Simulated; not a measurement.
Starting structure of a cell relaxation (symmetry kept):

```cif
data_structure
_symmetry_space_group_name_H-M 'F-43m'
_symmetry_Int_Tables_number 216
_cell_length_a 9.7170
_cell_length_b 9.7170
_cell_length_c 9.7170
_cell_angle_alpha 90.000
_cell_angle_beta 90.000
_cell_angle_gamma 90.000
_cell_volume 917.48
loop_
_atom_site_label
_atom_site_type_symbol
_atom_site_symmetry_multiplicity
_atom_site_Wyckoff_symbol
_atom_site_fract_x
_atom_site_fract_y
_atom_site_fract_z
_atom_site_occupancy
Al1 Al 4 a 0.00000 0.00000 0.00000 1
V1 V 16 e 0.39394 0.10606 0.89394 1
S1 S 16 e 0.12866 0.37134 0.12866 1
S2 S 16 e 0.13537 0.36463 0.63537 1
```

Level of theory: DFT PBE+D3(BJ), scalar-relativistic, plane waves, PAW.

Plane waves to 420 eV, a k mesh through Γ of 6×6×6 on the computed 13-atom cell and Gaussian smearing (0.10 eV); collinear spin from starting moments 0 1.17 1.17 1.17 1.17 0 0 0 0 0 0 0 0 μB.

Problem. What does it relax to?

Solution. The volume drops by 0.82 Å³/atom to 16.82 Å³/atom, and the energy falls by 9.9 meV/atom. The cell ends with a moment of 4.94 μB (only this magnetic start was tried). Final structure:
```yaml
crystal:
  lattice:
    - [0.00000, 4.78192, 4.78192]
    - [4.78192, 0.00000, 4.78192]
    - [4.78192, 4.78192, 0.00000]
  atoms:
    - { symbol: Al, position: [0.00000, 0.00000, 0.00000] }
    - { symbol: V, position: [0.39396, 0.39396, 0.39396] }
    - { symbol: V, position: [0.81812, 0.39396, 0.39396] }
    - { symbol: V, position: [0.39396, 0.39396, 0.81812] }
    - { symbol: V, position: [0.39396, 0.81812, 0.39396] }
    - { symbol: S, position: [0.63106, 0.63106, 0.63106] }
    - { symbol: S, position: [0.10683, 0.63106, 0.63106] }
    - { symbol: S, position: [0.63106, 0.63106, 0.10683] }
    - { symbol: S, position: [0.63106, 0.10683, 0.63106] }
    - { symbol: S, position: [0.13556, 0.13556, 0.13556] }
    - { symbol: S, position: [0.59332, 0.13556, 0.13556] }
    - { symbol: S, position: [0.13556, 0.13556, 0.59332] }
    - { symbol: S, position: [0.13556, 0.59332, 0.13556] }
```

Course of the relaxation (steps run on the plane waves of an earlier cell, and the basis is chosen afresh near the end, so energy and pressure can step there; trial steps that raised the energy were taken back; energies are free energies):

```
step E − E_final (meV/atom) largest force component (eV/Å) P (GPa) V (Å³/atom)
   1                     9.9                           0.012    -3.63        17.64
   2                     1.6                           0.135     0.24        16.65
   3                    -0.1                           0.021    -0.19        16.84
   4                    -0.1                           0.005    -0.04        16.82
   5                     0.0                           0.005    -0.04        16.82
```

Moments started parallel, and an antiferromagnetic order may lie lower.

Cost: 1 run of about 4.9 core-minutes, on Intel Xeon Platinum 8375C (Ice Lake) (shared hosts).